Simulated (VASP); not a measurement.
# TiSi (Cmmm) in VASP: further runs

Runs on TiSi. Level: PBE. Tasks: single point.

Program: VASP 6.6.1. These are calculated values, not measurements. Logs are shortened: lines on timing, memory, paths and dates and some standing lists are left out, and cuts for length are marked.

**1. The structure**

It takes space group Cmmm (No. 65, orthorhombic). Conventional cell: a = 3.632 Å, b = 4.235 Å, c = 3.804 Å, α = 90.00°, β = 90.00°, γ = 90.00°. Ti (site symmetry mmm) has 8 Si at 2.63 to 2.85 Å and 4 Ti at 2.79 Å as nearest neighbours. Si (site symmetry mmm) has 8 Ti at 2.63 to 2.85 Å and 4 Si at 2.79 Å as nearest neighbours.

The cell comes from a database or a generator and needn't be the stable form of this composition.

**2. Single point, PBE**

File INCAR:

```
ADDGRID = F ; ALGO = Normal
EDIFF = 1E-6 ; ENCUT = 400
GGA = PE ; ISIF = 2
ISMEAR = -1 ; LASPH = T
LCHARG = F ; LREAL = F
LWAVE = F ; NELM = 100
PREC = Accurate ; SIGMA = 0.15
```

File KPOINTS:

```
k-points
0
Gamma
  17 17 13
```

File POSCAR:

```
TiSi
1.0
    1.8161780000     -2.1176240000      0.0000000000
    1.8161780000      2.1176240000      0.0000000000
    0.0000000000      0.0000000000      3.8039340000
Ti Si
1 1
Direct
    0.4834930000      0.4984350000      0.0139910000
   -0.0019200000      0.0131110000      0.5008130000
```

Potentials or basis: VASP PAW PBE potentials, release 64 (Ti_sv, Si).

On the command line:

```bash
cat potpaw_PBE.64/Ti_sv/POTCAR potpaw_PBE.64/Si/POTCAR > POTCAR
mpirun -np 1 vasp_std > vasp.out
```

OUTCAR:

```text
EDIFF = 1E-6
   ENCUT = 400
   GGA = PE
   ISIF = 2
   ISMEAR = -1
   LASPH = T
   LREAL = F
   NELM = 100
   PREC = Accurate

 Found   1879 irreducible k-points:

 Following reciprocal coordinates:
            Coordinates               Weight
  0.000000  0.000000  0.000000      1.000000
  0.058824 -0.000000  0.000000      2.000000
 -0.000000  0.058824  0.000000      2.000000
  0.117647 -0.000000  0.000000      2.000000
 -0.000000  0.117647  0.000000      2.000000
  0.176471 -0.000000  0.000000      2.000000
   k-points           NKPTS =   1879   k-points in BZ     NKDIM =   1879   number of bands    NBANDS=     12
   number of dos      NEDOS =    301   number of ions     NIONS =      2
   total plane-waves  NPLWV =   9072
   dimension x,y,z NGX =    18 NGY =   18 NGZ =   28
   dimension x,y,z NGXF=    36 NGYF=   36 NGZF=   56
   ions per type =               1   1
   NGX,Y,Z   is equivalent  to a cutoff of  10.73, 10.73, 12.24 a.u.
   NGXF,Y,Z  is equivalent  to a cutoff of  21.45, 21.45, 24.47 a.u.
 SYSTEM =  unknown system
   PREC   = accura    normal or accurate (medium, high low for compatibility)
   ISTART =      0    job   : 0-new  1-cont  2-samecut
   ICHARG =      2    charge: 1-file 2-atom 10-const
   ISPIN  =      1    spin polarized calculation?
   LNONCOLLINEAR =      F non collinear calculations
   LSORBIT =      F    spin-orbit coupling
   LASPH  =      T    aspherical Exc in radial PAW
   ENCUT  =  400.0 eV  29.40 Ry    5.42 a.u.   4.55  4.55  6.20*2*pi/ulx,y,z
   NELM   =    100;   NELMIN=  2; NELMDL= -5     # of ELM steps
   EDIFF  = 0.1E-05   stopping-criterion for ELM
   LREAL  =      F    real-space projection
[... 7 lines left out ...]
   TEBEG  =    0.0;   TEEND  =   0.0 temperature during run
   PSTRESS=    0.0 pullay stress
   NELECT =      16.0000    total number of electrons
   NUPDOWN=      -1.0000    fix difference up-down
   EMIN   =  10.00;   EMAX   =-10.00  energy-range for DOS
   EFERMI =   0.00;   METHOD = LEGACY
   ISMEAR =    -1;   SIGMA  =   0.15  broadening in eV -4-tet -1-fermi 0-gaus
   EFERMI_NEDOS =   21; number of points for ismear=-14 and -15
   IALGO  =     38    algorithm
   IMIX   =      4    mixing-type and parameters
     AMIX     =   0.40;   BMIX     =  1.00
     AMIX_MAG =   1.60;   BMIX_MAG =  1.00
  volume/ion in A,a.u.               =      14.63        98.73
  Fermi-wavevector in a.u.,A,eV,Ry     =   1.338725  2.529824 24.384157  1.792185
  Thomas-Fermi vector in A             =   2.467173
   LORBIT       =      0    0 simple, 1 ext, 2 COOP (PROOUT), +10 PAW based schemes
   GGA     = PE    functional components
   LHFCALC =     F    Hartree Fock is set to
   AEXX    =    0.0000 exact exchange contribution
   IVDW    =     0    specifies the selected vdW correction
   LEPSILON=     F    determine dielectric tensor
   LRPA    =     F    only Hartree local field effects (RPA)
 non-spin polarized calculation
  energy-cutoff  :      400.00
  volume of cell :       29.26
 maximum number of plane-waves:       548
   NGX =  9   NGY =  9   NGZ = 13

 number of electron      16.0000003 magnetization

 Free energy of the ion-electron system (eV)
  ---------------------------------------------------
  ext. energy  EPLUGINS =         0.00000000
  ---------------------------------------------------
  free energy    TOTEN  =       -14.33941664 eV

  energy without entropy =      -14.24549734  energy(sigma->0) =      -14.29245699

 E-fermi :  10.1228     XC(G=0): -11.7295

 val. band max:       10.1228351288   @ k =   0.2941   0.4118  -0.0769
 cond. band min:      10.1228568786   @ k =  -0.4118  -0.2941   0.0769
 fundamental gap:      0.0000217498
 Fermi energy:        10.1228496203

 k-point     1 :       0.0000    0.0000    0.0000
  band No.  band energies     occupation
      1     -46.5714      2.00000
      2     -22.9843      2.00000
      3     -22.5772      2.00000
      4     -22.4702      2.00000
      5      -1.5918      2.00000
      6       7.6986      2.00000
      7       8.4823      1.99996
      8       8.9902      1.99895
      9      11.7792      0.00003
     10      12.4598      0.00000
     11      13.0294      0.00000
     12      15.2962      0.00000

 k-point     2 :       0.0588   -0.0000    0.0000
  band No.  band energies     occupation
      1     -46.5692      2.00000
      2     -22.9819      2.00000
      3     -22.5864      2.00000
      4     -22.4790      2.00000
      5      -1.5225      2.00000
      6       7.7512      2.00000
      7       8.4359      1.99997
      8       8.9914      1.99894
      9      11.8440      0.00002
     10      12.4715      0.00000
     11      12.9425      0.00000
     12      14.8899      0.00000

 k-point     3 :      -0.0000    0.0588    0.0000
  band No.  band energies     occupation
      1     -46.5692      2.00000
      2     -22.9819      2.00000
      3     -22.5864      2.00000
      4     -22.4790      2.00000
      5      -1.5225      2.00000
      6       7.7512      2.00000
      7       8.4359      1.99997
      8       8.9914      1.99894
      9      11.8440      0.00002
     10      12.4715      0.00000
     11      12.9425      0.00000
     12      14.8899      0.00000

 k-point     4 :       0.1176   -0.0000    0.0000
  band No.  band energies     occupation
      1     -46.5624      2.00000
      2     -22.9750      2.00000
      3     -22.6224      2.00000
      4     -22.4943      2.00000
      5      -1.3150      2.00000
      6       7.8874      2.00000
      7       8.3164      1.99999
      8       8.9593      1.99914
      9      12.0123      0.00001
     10      12.5223      0.00000
     11      12.7261      0.00000
     12      13.8771      0.00000

 k-point     5 :      -0.0000    0.1176    0.0000
  band No.  band energies     occupation
      1     -46.5624      2.00000
      2     -22.9750      2.00000
      3     -22.6224      2.00000
      4     -22.4943      2.00000
      5      -1.3150      2.00000
      6       7.8874      2.00000
      7       8.3164      1.99999
      8       8.9593      1.99914
      9      12.0123      0.00001
     10      12.5223      0.00000
     11      12.7261      0.00000
     12      13.8771      0.00000

 k-point     6 :       0.1765   -0.0000    0.0000
  band No.  band energies     occupation
      1     -46.5520      2.00000
      2     -22.9646      2.00000
      3     -22.6926      2.00000
      4     -22.5011      2.00000
      5      -0.9736      2.00000
      6       7.9714      2.00000
      7       8.2209      1.99999
      8       8.7951      1.99971
      9      12.1906      0.00000
     10      12.4742      0.00000
     11      12.6532      0.00000
     12      13.0028      0.00000

 [... further k-points ...]
[... 5 lines left out ...]
  --------------------------------------------------------------------------------------
  -------------------------------------------------------------------------------------
  Total        0.0657624     -0.0549197      0.0729541      0.0003913     -0.0001735     -0.0771022
  in kB        3.6009556     -3.0072402      3.9947563      0.0214257     -0.0095015     -4.2218923
  external PRESSURE =       1.5294905 kB  Pullay stress =       0.0000000 kB

 VOLUME and BASIS-vectors are now :
 -----------------------------------------------------------------------------
  energy-cutoff  :      400.00
  volume of cell :       29.26
      direct lattice vectors                 reciprocal lattice vectors
     1.816178000 -2.117624000  0.000000000     0.275303412 -0.236113682  0.000000000
     1.816178000  2.117624000  0.000000000     0.275303412  0.236113682  0.000000000
     0.000000000  0.000000000  3.803934000     0.000000000  0.000000000  0.262885739

 POSITION                                       TOTAL-FORCE (eV/Angst)
 -----------------------------------------------------------------------------------
      1.78336      0.03164      0.05322         0.332219      0.000158     -0.414709
      1.83650     -2.08579      1.90506        -0.332219     -0.000158      0.414709
 -----------------------------------------------------------------------------------
    total drift:                                0.000070     -0.000063      0.000333

  FREE ENERGIE OF THE ION-ELECTRON SYSTEM (eV)
  ---------------------------------------------------
  free  energy   TOTEN  =       -14.3394166417 eV

  energy  without entropy=      -14.2454973406  energy(sigma->0) =      -14.29245699
```

Wall time 2.4 min (1 thread of Intel Xeon 6975P-C (Granite Rapids), shared host); peak memory 0.57 GiB.

These settings aren't checked as converged: the numbers below hold their error.

Results:

* Free energy: -14.3394 eV
* Pressure: 0.2 GPa
* Largest force: 0.531 eV/Å
* Band gap on the k mesh: none (metal or under the smearing width)

**3. Single point, PBE**

INCAR, as its differences from that of step 2:

```diff
@@ -1,3 +1,3 @@
 ADDGRID = F ; ALGO = Normal
-EDIFF = 1E-6 ; ENCUT = 400
+EDIFF = 1E-6 ; ENCUT = 900
 GGA = PE ; ISIF = 2
```

File KPOINTS:

```
k-points
0
Gamma
  12 12 9
```

File POSCAR:

```
TiSi
1.0
    1.8161780000     -2.1176240000      0.0000000000
    1.8161780000      2.1176240000      0.0000000000
    0.0000000000      0.0000000000      3.8039340000
Ti Si
1 1
Direct
    0.5000000000      0.5000000000      0.0000000000
    0.0000000000      0.0000000000      0.5000000000
```

Potentials or basis: VASP PAW PBE potentials, release 64 (Ti_sv, Si).

On the command line:

```bash
cat potpaw_PBE.64/Ti_sv/POTCAR potpaw_PBE.64/Si/POTCAR > POTCAR
mpirun -np 1 vasp_std > vasp.out
```

OUTCAR:

```text
EDIFF = 1E-6
   ENCUT = 900
   GGA = PE
   ISIF = 2
   ISMEAR = -1
   LASPH = T
   LREAL = F
   NELM = 100
   PREC = Accurate

 Found    215 irreducible k-points:

 Following reciprocal coordinates:
            Coordinates               Weight
  0.000000  0.000000  0.000000      1.000000
  0.083333 -0.000000  0.000000      4.000000
  0.166667 -0.000000  0.000000      4.000000
  0.250000 -0.000000  0.000000      4.000000
  0.333333 -0.000000  0.000000      4.000000
[... 156 lines left out ...]
      6       4.8167      2.00000
      7       7.3432      2.00000
      8       9.2237      1.99500
      9      11.7913      0.00003
     10      12.4370      0.00000
     11      13.7357      0.00000
     12      14.8007      0.00000

 [... further k-points ...]
[... 5 lines left out ...]
  --------------------------------------------------------------------------------------
  -------------------------------------------------------------------------------------
  Total        0.0813244     -0.0079192      0.0437452      0.0000000      0.0000000      0.0000000
  in kB        4.4530848     -0.4336331      2.3953602      0.0000000      0.0000000      0.0000000
  external PRESSURE =       2.1382706 kB  Pullay stress =       0.0000000 kB

 VOLUME and BASIS-vectors are now :
 -----------------------------------------------------------------------------
  energy-cutoff  :      900.00
  volume of cell :       29.26
      direct lattice vectors                 reciprocal lattice vectors
     1.816178000 -2.117624000  0.000000000     0.275303412 -0.236113682  0.000000000
     1.816178000  2.117624000  0.000000000     0.275303412  0.236113682  0.000000000
     0.000000000  0.000000000  3.803934000     0.000000000  0.000000000  0.262885739

 POSITION                                       TOTAL-FORCE (eV/Angst)
 -----------------------------------------------------------------------------------
      1.81618      0.00000      0.00000         0.000000      0.000000      0.000000
      0.00000      0.00000      1.90197         0.000000     -0.000000      0.000000
 -----------------------------------------------------------------------------------
    total drift:                                0.000000      0.000000     -0.000000

  FREE ENERGIE OF THE ION-ELECTRON SYSTEM (eV)
  ---------------------------------------------------
  free  energy   TOTEN  =       -14.3649954795 eV

  energy  without entropy=      -14.2716852663  energy(sigma->0) =      -14.31834037
```

OSZICAR:

```text
N       E                     dE             d eps       ncg     rms          rms(c)
DAV:   1     0.140724223496E+03    0.14072E+03   -0.11480E+04  5160   0.217E+03
DAV:   2    -0.347812487960E+01   -0.14420E+03   -0.13996E+03  5188   0.443E+02
DAV:   3    -0.152853947841E+02   -0.11807E+02   -0.11376E+02  9420   0.104E+02
DAV:   4    -0.159151920210E+02   -0.62980E+00   -0.62583E+00  6492   0.201E+01
DAV:   5    -0.159410588990E+02   -0.25867E-01   -0.25857E-01  7484   0.377E+00    0.113E+01
DAV:   6    -0.145560961886E+02    0.13850E+01   -0.10117E+01  6504   0.379E+01    0.394E+00
DAV:   7    -0.143772844104E+02    0.17881E+00   -0.11881E+00  6184   0.128E+01    0.274E+00
DAV:   8    -0.143671074010E+02    0.10177E-01   -0.16853E-01  5792   0.469E+00    0.691E-01
DAV:   9    -0.143643281015E+02    0.27793E-02   -0.21223E-02  6072   0.199E+00    0.307E-01
DAV:  10    -0.143650109875E+02   -0.68289E-03   -0.19558E-03  6840   0.499E-01    0.619E-02
DAV:  11    -0.143649964788E+02    0.14509E-04   -0.24152E-04  6144   0.141E-01    0.582E-02
DAV:  12    -0.143649960541E+02    0.42466E-06   -0.26232E-05  6396   0.581E-02    0.154E-02
DAV:  13    -0.143649954795E+02    0.57459E-06   -0.18201E-06  5184   0.185E-02
   1 F= -.14364995E+02 E0= -.14318340E+02  d E =-.933102E-01
```

stdout:

```text
POSCAR found type information on POSCAR TiSi
 POSCAR found :  2 types and       2 ions
 scaLAPACK will be used
 LDA part: xc-table for (Slater+PW92), standard interpolation
 POSCAR, INCAR and KPOINTS ok, starting setup
 FFT: planning ... GRIDC
 FFT: planning ... GRID_SOFT
 FFT: planning ... GRID
 WAVECAR not read
 entering main loop
```

Wall time 67 s (1 thread of Intel Xeon 6975P-C (Granite Rapids), shared host); peak memory 0.33 GiB.

The run converged, but some of its settings lie outside the range that counts as converged, so its numbers aren't taken as properties of the crystal.

What came out:

```
Free energy            : -14.3650 eV
Pressure               : 0.2 GPa
Band gap on the k mesh : none (metal or under the smearing width)
```
